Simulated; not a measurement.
**CaS: frozen-core PAW against all-electron methods**

```
Ca S
1.0
    -0.01426    2.85237    2.85237
     2.85237   -0.01426    2.85237
     2.83811    2.83811    0.00000
Ca S
1 1
Direct
  0.00000 0.00000 0.00000
  0.50000 0.50000 0.50000
```

Atom numbers follow the list: Ca1, S2.

Structure from Materials Project entry mp-1672 (possibly hypothetical), not relaxed further. The listed cell was then made from it by scaling, straining or moving an atom.

Levels of theory: DFT, PBEsol, PAW with the program's default frozen-core files, scalar-relativistic; DFT, PBEsol, all-electron PAW with datasets made for the crystal, scalar-relativistic; DFT, PBEsol, all-electron LAPW, scalar-relativistic.

For PAW: a Γ-centred 8×8×8 k mesh, Fermi–Dirac smearing of 0.03 eV, cutoff 420 eV, no spin polarisation; the PAW files were made with PBE, and the program remakes their frozen cores for this functional. The crystal-made all-electron datasets (AE datasets) take a cutoff of 220 eV at this cell. LAPW targets a basis error of 0.5 meV/atom. The runs share mesh, smearing and spin set-up. Plane-wave (PAW) pressures include the program's estimate of the Pulay term.

Stress and pressure are positive in compression.

The change that made this cell: xy engineering shear strain of -1 %.

```json
{"quantity": "pressure (GPa)", "PAW": "-2.16", "AE datasets": "-2.17", "LAPW": "-2.17"}
{"quantity": "stress xy (GPa)", "PAW": "0.34", "AE datasets": "0.34", "LAPW": "0.34"}
{"quantity": "band gap (eV)", "PAW": "2.225", "AE datasets": "2.225", "LAPW": "2.225"}
```

PAW's pressure differs from the LAPW value by about 0.01 GPa or less.

Time and hardware: 3 timed runs behind this (inputs of 2 atoms) took 4.1 to 12 s of wall time each, on one thread (processor not recorded). The program was a development build.
